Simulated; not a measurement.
**HfIr3: pressure against volume, fitted**

```yaml
crystal:
  lattice:
    - [3.92600, 0.00000, 0.00000]
    - [0.00000, 3.92600, 0.00000]
    - [0.00000, 0.00000, 3.92600]
  atoms:
    - { symbol: Hf, position: [0.00000, 0.00000, 0.00000] }
    - { symbol: Ir, position: [0.00000, 0.50000, 0.50000] }
    - { symbol: Ir, position: [0.50000, 0.00000, 0.50000] }
    - { symbol: Ir, position: [0.50000, 0.50000, 0.00000] }
```

Atoms are numbered in the order listed.

The geometry is COD entry 1522740, unchecked; take it as a test cell.

Spin polarisation is left out, and whether a magnetic state lies lower isn't shown here.

No spin–orbit coupling, which matters for the heavy atoms here.

These are results of DFT, LDA, all-electron LAPW, scalar-relativistic, not measurements.

The runs use a Γ-centred 11×11×11 k mesh, Fermi–Dirac smearing of 0.05 eV, basis error target 1 meV/atom, no spin polarisation.

The cell is scaled evenly. Fractional coordinates are held (clamped ions).

```tsv
V (Å³/atom)	P (GPa)
14.221	14.77
14.523	6.93
14.826	-0.05
14.977	-3.25
15.128	-6.26
15.280	-9.10
15.431	-11.78
15.733	-16.69
```

Task: Fit a third-order Birch–Murnaghan curve to the pressures.

Result: P = (3B0/2)(y^(7/2) − y^(5/2))[1 + (3/4)(B0′ − 4)(y − 1)] with y = (V0/V)^(2/3) fits within 0.01 GPa for V0 = 14.823 Å³/atom, B0 = 322.5 GPa and B0′ = 4.74.

Task: Predict the pressure at the withheld volume, 16.036 Å³/atom.

Result: There y = 0.9489, so the fit gives -21.06 GPa; the run gave -21.05 GPa.

Run times: 9 timed runs behind this (inputs of 4 atoms) took 85 s to 3.1 min of wall time each (median 2 min), on one thread of Arm Neoverse V2 or Intel Xeon 6975P-C (Granite Rapids). Launch command: `dft run input.yaml --threads 1 --pin off --max-ram 4096MiB --backend cpu --events-out ev --progress --plain --runs-dir out`. The hosts were shared, so the times are rough. The program was a development build.
